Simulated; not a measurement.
**TiPbO₃ at several levels of theory**

One geometry, relaxed with PBE, and single points on it; plane waves with PAW potentials, scalar-relativistic unless the row names spin-orbit coupling. Collinear spin, which adds to the cost, in r2SCAN, PBE+U (no moment survived); no spin polarisation in PBE, LDA. +U rows take U_eff Ti 4.00 eV on the d shells. Meshes are on the primitive cell of 5 atoms. Gaps are the least over mesh and band path; pressure is positive in compression. Smearing is Gaussian, 0.02 eV.

```cif
data_structure
_symmetry_space_group_name_H-M 'P 1'
_symmetry_Int_Tables_number 1
_cell_length_a 3.8394
_cell_length_b 3.8394
_cell_length_c 4.7790
_cell_angle_alpha 90.000
_cell_angle_beta 90.000
_cell_angle_gamma 90.000
_cell_volume 70.45
loop_
_atom_site_label
_atom_site_type_symbol
_atom_site_fract_x
_atom_site_fract_y
_atom_site_fract_z
_atom_site_occupancy
Ti1 Ti 0.50000 0.50000 0.51640 1
Pb1 Pb 0.00000 0.00000 0.95751 1
O1 O 0.50000 0.50000 0.15229 1
O2 O 0.50000 0.00000 0.62750 1
O3 O 0.00000 0.50000 0.62750 1
```

```
level cutoff (eV) k mesh gap (eV) pressure (GPa) rough cost with bands (core-min)
  PBE          420   8×8×6      1.97             0.0                               1.7
```

**Question.** What do r2SCAN, PBE+U, LDA give on the same cell?

**Answer.**
| level | cutoff (eV) | k mesh | gap (eV) | pressure (GPa) | rough cost with bands (core-min) |
| --- | --- | --- | --- | --- | --- |
| r2SCAN | 500 | 8×8×6 | 2.29 | -4.0 | 5 |
| PBE+U | 420 | 8×8×6 | 2.63 | 1.4 | 3 |
| LDA | 420 | 8×8×6 | 1.89 | -9.5 | 1.7 |

Spin-orbit coupling is left out except in a row that names it, which matters for the bands of heavy elements.

Hardware used for the timed runs behind this: one thread of Intel Xeon Platinum 8375C (Ice Lake). The hosts were shared, and the program was a development build.
